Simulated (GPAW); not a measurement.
# ZnS (F-43m) in GPAW: notebook

Aim: see how the results for ZnS move with the level of theory and the settings. Levels: LDA, BLYP. Tasks: equation of state, band structure.

Program: GPAW 26.7.0. These are calculated values, not measurements. Logs are shortened: lines on timing, memory, paths and dates and some standing lists are left out, and cuts for length are marked. The log counts tension as positive stress, the text compression.

**The experiment to reproduce.**

“Electronic, vibrational, and thermodynamic properties of ZnS (zincblende and rocksalt structure)”, 2009, arxiv:0911.5022 quotes, for a bulk crystal of ZnS at 19 K: band gap 3.85 eV (direct).

How close the calculation comes is told below.

**1. Starting point**

It takes space group F-43m (No. 216, cubic). The conventional cell has a = 5.404 Å, b = 5.404 Å, c = 5.404 Å, α = 90.00°, β = 90.00°, γ = 90.00°. Zn (site symmetry -43m) has 4 S at 2.34 Å as nearest neighbours. S (site symmetry -43m) is surrounded by 4 Zn at 2.34 Å.

**2. Equation of state, LDA**

run.py

```python
from ase import Atoms
from ase.eos import EquationOfState
from ase.io import Trajectory
from ase.units import GPa
from gpaw import GPAW, PW

atoms = Atoms(['Zn', 'S'],
              cell=[[0.0, 2.702, 2.702],
                    [2.702, 0.0, 2.702],
                    [2.702, 2.702, 0.0]],
              scaled_positions=[[0.75, 0.75, 0.75],
                                [0.0, 0.0, 0.0]],
              pbc=True)

traj = Trajectory('eos.traj', 'w')
volumes, energies = [], []
for x in [0.94, 0.96, 0.98, 1.0, 1.02, 1.04, 1.06]:
    a = atoms.copy()
    a.set_cell(atoms.cell * x**(1 / 3), scale_atoms=True)
    calc = GPAW(mode=PW(600),
                xc='LDA',
                kpts={'size': (7, 7, 7), 'gamma': True},
                occupations={'name': 'fermi-dirac', 'width': 0.05},
                nbands=18,
                convergence={'density': 1e-05, 'energy': 1e-05},
                maxiter=150,
                txt=f'eos-{x:.2f}.txt')
    a.calc = calc
    energies.append(a.get_potential_energy(force_consistent=True))
    volumes.append(a.get_volume())
    p = -a.get_stress()[:3].mean() / GPa
    calc.write(f'eos-{x:.2f}.gpw')
    traj.write(a)
    print(f'{x:.2f} {volumes[-1]:10.4f} A^3 {energies[-1]:14.6f} eV {p:9.3f} GPa', flush=True)

v0, e0, B = EquationOfState(volumes, energies, eos='birchmurnaghan').fit()
print(f'V0 = {v0:.4f} A^3, E0 = {e0:.6f} eV, B0 = {B / GPa:.2f} GPa')
```

Potentials or basis: the program's PAW data sets (release 1.2.1) made for this functional, pw.

Command:

```console
$ OMP_NUM_THREADS=1 python run.py
```

Standard output:

```text
__  _  _
 | _ |_)|_||  |
 |__||  | ||/\| - 26.7.0

Input parameters:
  mode=PW(ecut=600.0),
  convergence={'density': 1e-05, 'energy': 1e-05},
  kpts=MonkhorstPack(size=(7, 7, 7), gamma=True),
  maxiter=150,
  nbands=18,
  occupations=Occupations(name='fermi-dirac', width=0.05),
  xc=XC(name='LDA')

Diagonalizing LCAO Hamiltonian
Converting LCAO to pw mode

                    Zn

       S

Atoms  # Å, Bohr magnetons
|   | symbol |        x |        y |        z |    initial magnetic moments |
|---|--------|----------|----------|----------|-----------------------------|
| 0 |     Zn | 3.970262 | 3.970262 | 3.970262 | ( 0.0000,  0.0000,  0.0000) |
| 1 |      S | 0.000000 | 0.000000 | 0.000000 | ( 0.0000,  0.0000,  0.0000) |

Unit cell  # Å
| periodic |        x |        y |        z |  lengths |    angles |
|----------|----------|----------|----------|----------|-----------|
|      yes | 0.000000 | 2.646842 | 2.646842 | 3.743199 | 60.000000 |
|      yes | 2.646842 | 0.000000 | 2.646842 | 3.743199 | 60.000000 |
|      yes | 2.646842 | 2.646842 | 0.000000 | 3.743199 | 60.000000 |

Number of symmetries: 24
Symmetry operations  # r_c * U_cc + t_c -> r_c
|    | kind |            matrix            |
|----|------|------------------------------|
|  0 |  E   |  1, 0, 0,  0, 1, 0,  0, 0, 1 |
|  1 |  σ   |  1, 0, 0,  0, 0, 1,  0, 1, 0 |
|  2 |  σ   |  1, 0,-1,  0, 1,-1,  0, 0,-1 |
|  3 |  C3  |  1, 0,-1,  0, 0,-1,  0, 1,-1 |
|  4 |  C3  |  1,-1, 0,  0,-1, 1,  0,-1, 0 |
|  5 |  σ   |  1,-1, 0,  0,-1, 0,  0,-1, 1 |
|  6 |  σ   |  0, 1, 0,  1, 0, 0,  0, 0, 1 |
|  7 |  C3  |  0, 1, 0,  0, 0, 1,  1, 0, 0 |
|  8 |  C2  |  0, 1,-1,  1, 0,-1,  0, 0,-1 |
|  9 |  S4  |  0, 1,-1,  0, 0,-1,  1, 0,-1 |
| 10 |  C3  |  0, 0, 1,  1, 0, 0,  0, 1, 0 |
| 11 |  σ   |  0, 0, 1,  0, 1, 0,  1, 0, 0 |
| 12 |  S4  |  0, 0,-1,  1, 0,-1,  0, 1,-1 |
| 13 |  C3  |  0, 0,-1,  0, 1,-1,  1, 0,-1 |
| 14 |  S4  |  0,-1, 1,  1,-1, 0,  0,-1, 0 |
| 15 |  C2  |  0,-1, 1,  0,-1, 0,  1,-1, 0 |
| 16 |  C3  |  0,-1, 0,  1,-1, 0,  0,-1, 1 |
| 17 |  S4  |  0,-1, 0,  0,-1, 1,  1,-1, 0 |
| 18 |  S4  | -1, 1, 0, -1, 0, 1, -1, 0, 0 |
| 19 |  C3  | -1, 1, 0, -1, 0, 0, -1, 0, 1 |
| 20 |  C3  | -1, 0, 1, -1, 1, 0, -1, 0, 0 |
| 21 |  S4  | -1, 0, 1, -1, 0, 0, -1, 1, 0 |
| 22 |  σ   | -1, 0, 0, -1, 1, 0, -1, 0, 1 |
| 23 |  C2  | -1, 0, 0, -1, 0, 1, -1, 1, 0 |

BZ-sampling:
  Number of BZ points: 343
  Number of IBZ points: 20

  Monkhorst-Pack size: [7, 7, 7]
  Monkhorst-Pack shift: [0, 0, 0]

K-points  # in reciprocal-cell coordinates
|     |                                coordinates |     weight |
|-----|--------------------------------------------|------------|
|   0 | (  0.00000000,   0.00000000,   0.00000000) | 0.00291545 |
|   1 | (  0.14285714,   0.14285714,   0.00000000) | 0.01749271 |
|   2 | (  0.14285714,   0.14285714,   0.14285714) | 0.02332362 |
|   3 | (  0.28571429,   0.14285714,   0.14285714) | 0.03498542 |
|   4 | (  0.28571429,   0.28571429,   0.00000000) | 0.01749271 |
|   5 | (  0.28571429,   0.28571429,   0.14285714) | 0.06997085 |
|   6 | (  0.28571429,   0.28571429,   0.28571429) | 0.02332362 |
|   7 | (  0.42857143,  -0.28571429,  -0.28571429) | 0.03498542 |
|   8 | (  0.42857143,   0.28571429,  -0.42857143) | 0.13994169 |
|   9 | (  0.42857143,   0.28571429,  -0.28571429) | 0.06997085 |
| ... |                                            |            |
|  19 | (  0.42857143,   0.42857143,   0.42857143) | 0.02332362 |

Plane wave coefficients: 1259
Cutoff: 600.0 eV

Spin-components: 1 (collinear spins)
Bands:           18
Projectors:      11
Spin-degeneracy: 2
Datatype:        complex128

Parallelization:
  kpt:    1
  domain: 1
  band:   1

Density:
  Valence electrons: 18.0
  Components: 1
  Grid points: [24 24 24]
  Charge: 0.0  # |e|

Potential:
  Grid points: [24 24 24]

species:
  Zn:
    name:    Zinc
    Z:       30.0
    valence: 12
    core:    18
    charge:  0.0  # [|e|]
    compensation charges:
      type: gauss
      rc: 0.37  # [Å]
      lmax: 2
    cutoffs:
      filter: 2.14  # [Å]
      core: 2.28  # [Å]
    projectors
    | kind |    occ | energy [eV] | rcut [Å] |
    |------|--------|-------------|----------|
    |   4s |  2.000 |      -6.218 |    1.286 |
    |   4p |  0.000 |      -1.230 |    1.270 |
    |   3d | 10.000 |     -10.426 |    1.180 |
    |    s |        |      20.994 |    1.286 |
    |    p |        |      25.981 |    1.270 |
    |    d |        |      16.786 |    1.180 |

    Using partial waves for Zn as LCAO basis

  S:
    name:    Sulfur
    Z:       16.0
    valence: 6
    core:    10
    charge:  0.0  # [|e|]
    compensation charges:
      type: gauss
      rc: 0.24  # [Å]
      lmax: 2
    cutoffs:
      filter: 1.77  # [Å]
      core: 1.66  # [Å]
    projectors
    | kind |    occ | energy [eV] | rcut [Å] |
    |------|--------|-------------|----------|
    |   3s |  2.000 |     -17.278 |    0.974 |
    |   3p |  4.000 |      -7.106 |    0.979 |
    |    s |        |       9.933 |    0.974 |
    |    p |        |      20.105 |    0.979 |
    |    d |        |       0.000 |    0.900 |

    Using partial waves for S as LCAO basis

Reference energy: -59612.485647  # eV

eigensolver:
  PPCG
  Converge bands: occupied
  niter=2

density mixing:
  MSR1-Mixer
  Pratt-step length: 0.05
  Maximum mixing coefficient: 0.75
  Old densities: 10
  SVD Regularization: 0.005
  Good broyden scale: 1.0
  Trust region scale: 1.0
  Backstep threshold: 4.0
  History deletion threshold: 6.0
  Fourier metric: weight=20.0, sigma=0.015

occupation numbers:
  Fermi-Dirac:
    width: 0.0500  # eV

poisson solver:
  ecut: 4800.0  # eV

xc functional:
  name: None

convergence criteria:
[... 6 lines left out ...]
|iter     | |      energy | eigst |  dens |
|---------|-|-------------|-------|-------|
|iter:   1| |   -8.683474 | -0.04 |       |
|iter:   2| |   -8.599581 | -1.79 | -1.21 |
|iter:   3| |   -8.318441 | -1.60 | -1.25 |
|iter:   4| |   -8.313989 | -2.89 | -1.80 |
|iter:   5| |   -8.314040 | -4.08 | -2.26 |
|iter:   6| |   -8.314056c| -5.44 | -3.46 |
|iter:   7| |   -8.314060c| -6.42 | -3.79 |
|iter:   8| |   -8.314061c| -7.28 | -4.26 |
|iter:   9| |   -8.314061c| -8.03c| -5.29c|

Converged in 9 steps
Energy contributions relative to reference atoms: (reference = -59612.485647)

Energy contributions:
  Kinetic:          11.121926
  Coulomb:          -9.095728
  Zero:              0.020716
  External:          0.000000
  Xc:              -10.360974
  Entropy:          -0.000000
  Spinorbit:         0.000000
  ----------------------------
  Free energy:      -8.314061
  Extrapolated:     -8.314061

dipole moment: (-14.180937, -14.180937, -14.180937)  # |e|*Ang

Fermi level: 5.142
Eigenvalues  # (at kpt = [0.000, 0.000, 0.000])
| band index |      eig [eV] | occ [0-2] |
|------------|---------------|-----------|
|          0 |        -9.403 |     2.000 |
|          1 |        -2.547 |     2.000 |
|          2 |        -2.547 |     2.000 |
|          3 |        -2.547 |     2.000 |
|          4 |        -1.993 |     2.000 |
|          5 |        -1.993 |     2.000 |
[... 10 lines left out ...]
|         16 |        18.681 |     0.000 |
|         17 |        18.681 |     0.000 |

Gap: 2.135 eV
Transition (v -> c):
  (s=0, k=0, n=8, [0.00, 0.00, 0.00]) -> (s=0, k=0, n=9, [0.00, 0.00, 0.00])
No difference between direct/indirect transitions

Stress tensor  # eV/Ang^3
|         x |        y |         z |
|-----------|----------|-----------|
|  0.001753 | 0.000000 | -0.000000 |
|  0.000000 | 0.001753 |  0.000000 |
| -0.000000 | 0.000000 |  0.001753 |

# Writing to eos-0.94.gpw (mode='')
```

eos-0.96.txt:

```text
SCF iterations
|iter     | |      energy | eigst |  dens |
|---------|-|-------------|-------|-------|
|iter:   1| |   -8.674655 | -0.05 |       |
|iter:   2| |   -8.591365 | -1.82 | -1.21 |
|iter:   3| |   -8.312866 | -1.60 | -1.25 |
|iter:   4| |   -8.308555 | -2.88 | -1.80 |
|iter:   5| |   -8.308620 | -4.18 | -2.27 |
|iter:   6| |   -8.308630c| -5.33 | -3.42 |
[... 45 lines left out ...]
Transition (v -> c):
  (s=0, k=0, n=8, [0.00, 0.00, 0.00]) -> (s=0, k=0, n=9, [0.00, 0.00, 0.00])
No difference between direct/indirect transitions

Stress tensor  # eV/Ang^3
|         x |         y |         z |
|-----------|-----------|-----------|
|  0.012530 | -0.000000 | -0.000000 |
| -0.000000 |  0.012530 |  0.000000 |
| -0.000000 |  0.000000 |  0.012530 |

# Writing to eos-0.96.gpw (mode='')
```

Wall time 34 s (1 thread of INTEL XEON PLATINUM 8581C at 2.30GHz (Emerald Rapids), shared host); peak memory 0.22 GiB.

What came out:

| Property | Result |
| --- | --- |
| Equilibrium volume | 18.50 Å³/atom (rough: see the caveat) |
| Bulk modulus | 87 GPa (rough) |

Energy against volume, from the lowest point:
```csv
volume (Å³/atom),energy (meV/atom)
18.543,0.00
18.938,2.71
19.332,9.43
19.727,19.72
20.121,33.21
20.516,49.52
20.910,68.34
```

Caveat: the minimum lies near or beyond the end of the volumes run.

**3. Band structure, BLYP**

run.py

```python
import spglib
from ase import Atoms
from ase.dft.bandgap import bandgap
from ase.io import read, write
from ase.units import GPa
from gpaw import GPAW, PW, setup_paths

setup_paths.insert(0, '.')

atoms = read('ZnS.cif')
cell, positions, numbers = spglib.find_primitive(
    (atoms.cell[:], atoms.get_scaled_positions(), atoms.numbers), symprec=1e-4)
atoms = Atoms(numbers, cell=cell, scaled_positions=positions, pbc=True)

calc = GPAW(mode=PW(600),
            xc='BLYP',
            kpts={'size': (7, 7, 7), 'gamma': True},
            occupations={'name': 'fermi-dirac', 'width': 0.05},
            nbands=18,
            convergence={'density': 1e-05, 'energy': 1e-05},
            eigensolver='davidson',
            maxiter=150,
            txt='gpaw.txt')
atoms.calc = calc
energy = atoms.get_potential_energy()
forces = atoms.get_forces()
stress = atoms.get_stress()
calc.write('gs.gpw')
write('result.traj', atoms)
print(f'Energy: {energy:.6f} eV')
print('Forces (eV/A):')
print(forces.round(4))
print('Stress (GPa):', (stress / GPa).round(3))
print('Fermi level:', round(calc.get_fermi_level(), 4), 'eV')
print(f'Gap: {bandgap(calc)[0]:.4f} eV, direct: {bandgap(calc, direct=True)[0]:.4f} eV')

path = atoms.cell.bandpath('GXWKGLUWLK,UX', npoints=100, eps=1e-4)
bs_calc = calc.fixed_density(kpts=path, symmetry='off', nbands=28,
                             convergence={'bands': 'CBM+6.0', 'eigenstates': 1e-6}, txt='bands.txt')
bs = bs_calc.band_structure()
bs.write('bs.json')
print(f'Gap on the path: {bandgap(bs_calc)[0]:.4f} eV')
```

ZnS.cif

```cif
data_ZnS
_cell_length_a 5.40400000
_cell_length_b 5.40400000
_cell_length_c 5.40400000
_cell_angle_alpha 90.00000000
_cell_angle_beta 90.00000000
_cell_angle_gamma 90.00000000
_space_group_name_H-M_alt 'F-43m'
_space_group_name_Hall 'F -4 2 3'
_space_group_IT_number 216
loop_
_space_group_symop_operation_xyz
'x,y,z'
'y,-x,-z'
'-x,-y,z'
'-y,x,-z'
'x,-y,-z'
'y,x,z'
'-x,y,-z'
'-y,-x,z'
'z,x,y'
'-z,y,-x'
'z,-x,-y'
'-z,-y,x'
'-z,x,-y'
'z,y,x'
'-z,-x,y'
'z,-y,-x'
'y,z,x'
'-x,-z,y'
'-y,z,-x'
'x,-z,-y'
'-y,-z,x'
'x,z,y'
'y,-z,-x'
'-x,z,-y'
'x,y+1/2,z+1/2'
'y,-x+1/2,-z+1/2'
'-x,-y+1/2,z+1/2'
'-y,x+1/2,-z+1/2'
'x,-y+1/2,-z+1/2'
'y,x+1/2,z+1/2'
'-x,y+1/2,-z+1/2'
'-y,-x+1/2,z+1/2'
'z,x+1/2,y+1/2'
'-z,y+1/2,-x+1/2'
'z,-x+1/2,-y+1/2'
'-z,-y+1/2,x+1/2'
'-z,x+1/2,-y+1/2'
'z,y+1/2,x+1/2'
'-z,-x+1/2,y+1/2'
'z,-y+1/2,-x+1/2'
'y,z+1/2,x+1/2'
'-x,-z+1/2,y+1/2'
'-y,z+1/2,-x+1/2'
'x,-z+1/2,-y+1/2'
'-y,-z+1/2,x+1/2'
'x,z+1/2,y+1/2'
'y,-z+1/2,-x+1/2'
'-x,z+1/2,-y+1/2'
'x+1/2,y,z+1/2'
'y+1/2,-x,-z+1/2'
'-x+1/2,-y,z+1/2'
'-y+1/2,x,-z+1/2'
'x+1/2,-y,-z+1/2'
'y+1/2,x,z+1/2'
'-x+1/2,y,-z+1/2'
'-y+1/2,-x,z+1/2'
'z+1/2,x,y+1/2'
'-z+1/2,y,-x+1/2'
'z+1/2,-x,-y+1/2'
'-z+1/2,-y,x+1/2'
'-z+1/2,x,-y+1/2'
'z+1/2,y,x+1/2'
'-z+1/2,-x,y+1/2'
'z+1/2,-y,-x+1/2'
'y+1/2,z,x+1/2'
'-x+1/2,-z,y+1/2'
'-y+1/2,z,-x+1/2'
'x+1/2,-z,-y+1/2'
'-y+1/2,-z,x+1/2'
'x+1/2,z,y+1/2'
'y+1/2,-z,-x+1/2'
'-x+1/2,z,-y+1/2'
'x+1/2,y+1/2,z'
'y+1/2,-x+1/2,-z'
'-x+1/2,-y+1/2,z'
'-y+1/2,x+1/2,-z'
'x+1/2,-y+1/2,-z'
'y+1/2,x+1/2,z'
'-x+1/2,y+1/2,-z'
'-y+1/2,-x+1/2,z'
'z+1/2,x+1/2,y'
'-z+1/2,y+1/2,-x'
'z+1/2,-x+1/2,-y'
'-z+1/2,-y+1/2,x'
'-z+1/2,x+1/2,-y'
'z+1/2,y+1/2,x'
'-z+1/2,-x+1/2,y'
'z+1/2,-y+1/2,-x'
'y+1/2,z+1/2,x'
'-x+1/2,-z+1/2,y'
'-y+1/2,z+1/2,-x'
'x+1/2,-z+1/2,-y'
'-y+1/2,-z+1/2,x'
'x+1/2,z+1/2,y'
'y+1/2,-z+1/2,-x'
'-x+1/2,z+1/2,-y'
loop_
_atom_site_label
_atom_site_type_symbol
_atom_site_symmetry_multiplicity
_atom_site_Wyckoff_symbol
_atom_site_fract_x
_atom_site_fract_y
_atom_site_fract_z
_atom_site_occupancy
Zn1 Zn 4 c 0.2500000000 0.2500000000 0.2500000000 1
S1 S 4 a 0.0000000000 0.0000000000 0.0000000000 1
```

Potentials or basis: PAW data sets generated in the run's folder for this functional, pw.

Command:

```console
$ gpaw-setup -f BLYP S Zn
$ OMP_NUM_THREADS=1 python run.py
```

gpaw.txt:

```text
__  _  _
 | _ |_)|_||  |
 |__||  | ||/\| - 26.7.0

Input parameters:
  mode=PW(ecut=600.0),
  convergence={'density': 1e-05, 'energy': 1e-05},
  eigensolver=Davidson(niter=2),
  kpts=MonkhorstPack(size=(7, 7, 7), gamma=True),
  maxiter=150,
  nbands=18,
  occupations=Occupations(name='fermi-dirac', width=0.05),
  xc=XC(name='BLYP')

Diagonalizing LCAO Hamiltonian
Converting LCAO to pw mode

           Zn

       S

Atoms  # Å, Bohr magnetons
|   | symbol |        x |        y |        z |    initial magnetic moments |
|---|--------|----------|----------|----------|-----------------------------|
| 0 |     Zn | 1.351000 | 1.351000 | 1.351000 | ( 0.0000,  0.0000,  0.0000) |
| 1 |      S | 0.000000 | 0.000000 | 0.000000 | ( 0.0000,  0.0000,  0.0000) |

Unit cell  # Å
| periodic |        x |        y |        z |  lengths |    angles |
|----------|----------|----------|----------|----------|-----------|
|      yes | 0.000000 | 2.702000 | 2.702000 | 3.821205 | 60.000000 |
|      yes | 2.702000 | 0.000000 | 2.702000 | 3.821205 | 60.000000 |
[... 177 lines left out ...]
Energy contributions relative to reference atoms: (reference = -59734.185231)

Energy contributions:
  Kinetic:          16.926663
  Coulomb:         -14.519828
  Zero:              0.050692
  External:          0.000000
  Xc:               -8.268722
  Entropy:          -0.000000
  Spinorbit:         0.000000
  ----------------------------
  Free energy:      -5.811195
  Extrapolated:     -5.811195

dipole moment: (-19.987389, -19.987389, -19.987389)  # |e|*Ang

Fermi level: 5.071
Eigenvalues  # (at kpt = [0.000, 0.000, 0.000])
| band index |      eig [eV] | occ [0-2] |
|------------|---------------|-----------|
|          0 |        -9.007 |     2.000 |
|          1 |        -2.261 |     2.000 |
|          2 |        -2.261 |     2.000 |
|          3 |        -2.261 |     2.000 |
|          4 |        -1.768 |     2.000 |
|          5 |        -1.768 |     2.000 |
[... 10 lines left out ...]
|         16 |        18.818 |     0.000 |
|         17 |        18.818 |     0.000 |

Gap: 2.091 eV
Transition (v -> c):
  (s=0, k=0, n=8, [0.00, 0.00, 0.00]) -> (s=0, k=0, n=9, [0.00, 0.00, 0.00])
No difference between direct/indirect transitions

Forces  # eV/Ang
|       x |        y |       z |
|---------|----------|---------|
| 0.00000 | -0.00000 | 0.00000 |  # Zn   0
| 0.00000 |  0.00000 | 0.00000 |  # S    1

Stress tensor  # eV/Ang^3
|         x |         y |         z |
|-----------|-----------|-----------|
| -0.029706 |  0.000000 | -0.000000 |
|  0.000000 | -0.029706 |  0.000000 |
| -0.000000 |  0.000000 | -0.029706 |

# Writing to gs.gpw (mode='')
```

stdout:

```text
Energy: -5.811195 eV
Forces (eV/A):
[[ 0. -0.  0.]
 [ 0.  0.  0.]]
Stress (GPa): [-4.759 -4.759 -4.759  0.    -0.     0.   ]
Fermi level: 5.0708 eV
Gap: 2.0914 eV, direct: 2.0914 eV
Gap on the path: 2.0914 eV
```

Run time: 33 s. Hardware: 1 thread of INTEL XEON PLATINUM 8581C at 2.30GHz (Emerald Rapids), shared host; peak memory 0.26 GiB.

Results:

```yaml
Free_energy: -5.8112 eV
Pressure: 4.8 GPa
Band_gap_on_the_k_mesh: 2.09 eV, direct
Band_gap_along_the_path: 2.09 eV, direct
```

Levels at the corners of the path, in eV from the valence-band top:
| point | band 5 | band 6 | band 7 | band 8 | band 9 | band 10 | band 11 | band 12 | band 13 |
| --- | --- | --- | --- | --- | --- | --- | --- | --- | --- |
| Γ | -5.89 | -5.89 | 0.00 | 0.00 | 0.00 | 2.09 | 6.41 | 6.41 | 6.41 |
| X | -5.82 | -5.67 | -4.57 | -2.19 | -2.19 | 3.55 | 4.10 | 11.00 | 11.91 |
| W | -5.93 | -5.50 | -4.59 | -2.69 | -2.67 | 5.83 | 5.96 | 7.90 | 8.33 |
| K | -5.86 | -5.55 | -4.62 | -3.06 | -1.78 | 4.21 | 5.98 | 9.44 | 9.76 |
| Γ | -5.89 | -5.89 | 0.00 | 0.00 | 0.00 | 2.09 | 6.41 | 6.41 | 6.41 |
| L | -5.86 | -5.69 | -5.25 | -0.86 | -0.86 | 3.30 | 6.96 | 6.96 | 9.00 |
| U | -5.86 | -5.55 | -4.62 | -3.06 | -1.78 | 4.21 | 5.98 | 9.44 | 9.76 |
| W | -5.93 | -5.50 | -4.59 | -2.69 | -2.67 | 5.83 | 5.96 | 7.90 | 8.33 |
| L | -5.86 | -5.69 | -5.25 | -0.86 | -0.86 | 3.30 | 6.96 | 6.96 | 9.00 |
| K | -5.86 | -5.55 | -4.62 | -3.06 | -1.78 | 4.21 | 5.98 | 9.44 | 9.76 |
| U | -5.86 | -5.55 | -4.62 | -3.06 | -1.78 | 4.21 | 5.98 | 9.44 | 9.76 |
| X | -5.82 | -5.67 | -4.57 | -2.19 | -2.19 | 3.55 | 4.10 | 11.00 | 11.91 |

**4. How close it comes**

Step 3. A measured gap of ZnS is 3.85 eV (direct; 19 K; quoted in “Electronic, vibrational, and thermodynamic properties of ZnS (zincblende and rocksalt structure)”, 2009, arxiv:0911.5022); the calculated 2.09 eV misses it by -1.76 eV. The value is that of BLYP, without temperature or zero-point motion. Semilocal functionals fall short of measured gaps as a rule.
